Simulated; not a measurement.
# Na2CS3: what a change does to the field gradients

Base: a computed structure from the Materials Project (it need not be an observed phase), ions relaxed with r2SCAN at fixed cell.

```yaml
crystal:
  lattice:
    - [5.08214, -3.19754, 0.00000]
    - [5.08214, 3.19754, 0.00000]
    - [-2.55426, 0.00000, 8.24193]
  atoms:
    - { symbol: Na, position: [0.42394, 0.83308, 0.60791] }
    - { symbol: Na, position: [0.16692, 0.57606, 0.89209] }
    - { symbol: Na, position: [0.83308, 0.42394, 0.10791] }
    - { symbol: Na, position: [0.57606, 0.16692, 0.39209] }
    - { symbol: C, position: [0.90497, 0.09503, 0.75000] }
    - { symbol: C, position: [0.09503, 0.90497, 0.25000] }
    - { symbol: S, position: [0.63551, 0.36449, 0.75000] }
    - { symbol: S, position: [0.36449, 0.63551, 0.25000] }
    - { symbol: S, position: [0.91056, 0.82775, 0.61572] }
    - { symbol: S, position: [0.17225, 0.08944, 0.88428] }
    - { symbol: S, position: [0.08944, 0.17225, 0.38428] }
    - { symbol: S, position: [0.82775, 0.91056, 0.11572] }
```

Sites (sets of like atoms) are named by element and the number of their first atom in this list.

The numbers come from a DFT calculation (r2SCAN, plane waves and PAW, scalar-relativistic, 500 eV cutoff, Γ-centred 5×5×4 k-points, Fermi–Dirac smearing 0.02 eV).

(1) Variant: xy engineering shear strain of +3 %, ions relaxed. What happens to the gradients (10²¹ V/m²)?

Results:

(1) 

```csv
site,atoms,V_zz base,η base,V_zz variant,η variant
Na1,"1, 4",0.47,0.73,0.45,0.76
Na2,"2, 3",0.47,0.73,0.51,0.70
C,"5, 6",3.38,0.08,3.39,0.08
S7,"7, 8",18.95,0.83,18.95,0.83
S9,"9, 11",18.72,0.81,18.83,0.79
S10,"10, 12",18.72,0.81,18.63,0.83
```

The largest change of V_zz is on S9, from 18.72 to 18.83. The whole tensor moves most on S7, by 0.77 along its most changed direction. In per cent, |V_zz| changes by 0 on C, 0 to +1 on S (all sites that start above 0.5). The number of symmetry-distinct sites goes from 4 to 6.

Timing: of two timed runs behind this (inputs of 12 atoms), the shorter took 57 s of wall time and the longer 2.1 min, on 4 threads of Arm Neoverse V1. Launch command: `dft run input.yaml --threads 4 --pin off --max-ram 8192MiB --backend cpu --events-out ev --progress --plain --runs-dir out`. The hosts were shared with other jobs. The program was a development build.
